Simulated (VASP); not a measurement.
Runs of VASP 6.6.1 on LuAs. It takes space group Fm-3m (No. 225, cubic). The conventional cell has a = 5.676 Å, b = 5.676 Å, c = 5.676 Å, α = 90.00°, β = 90.00°, γ = 90.00°. Lu (site symmetry m-3m) has 6 As at 2.84 Å as nearest neighbours. Around As (site symmetry m-3m) lie 6 Lu at 2.84 Å. The cell is a database's computed one.

| level | gap on the mesh (eV) | pressure (GPa) | relaxed volume (Å³/atom) |
| --- | --- | --- | --- |
| BEEF-vdW | none | 0.0 | 23.47 |
| optPBE-vdW | none | 0.0 | (b) |
| optB88-vdW | none | 0.0 | (a) |
| vdW-DF2 | none | 0.1 | 25.00 |
| rev-vdW-DF2 | none | 0.1 | 22.69 |

Alike in all rows: task relaxation of cell and atoms; potentials or basis VASP PAW PBE potentials, release 64 (Lu, As); no spin polarisation; cell relaxed; k mesh 8 × 8 × 8; cutoff (eV) 600; smearing fermi-dirac 0.05 eV.

Question: Fill in the values left out.

Answer: (a) 23.02; (b) 23.39.

Caveats: the PAW data sets were made with another functional, which shifts forces and pressure a little.

A k mesh can miss the band edges, and the runs leave out spin-orbit coupling on As, Lu.

A gap of «none» marks a metal or a gap under the smearing width.

Runs at the PBE level aren't shown here.

Wall-clock times with 2 atoms in the input: optB88-vdW cell relaxation, 98 s; rev-vdW-DF2 cell relaxation, 1.8 min; optPBE-vdW cell relaxation, 1.8 min; vdW-DF2 cell relaxation, 2.2 min; BEEF-vdW cell relaxation, 2.4 min. They ran on one MPI rank of AMD EPYC 9R45 (Zen 5). Each time covers all that its run computed. The hosts were shared with other jobs, which can slow a run.
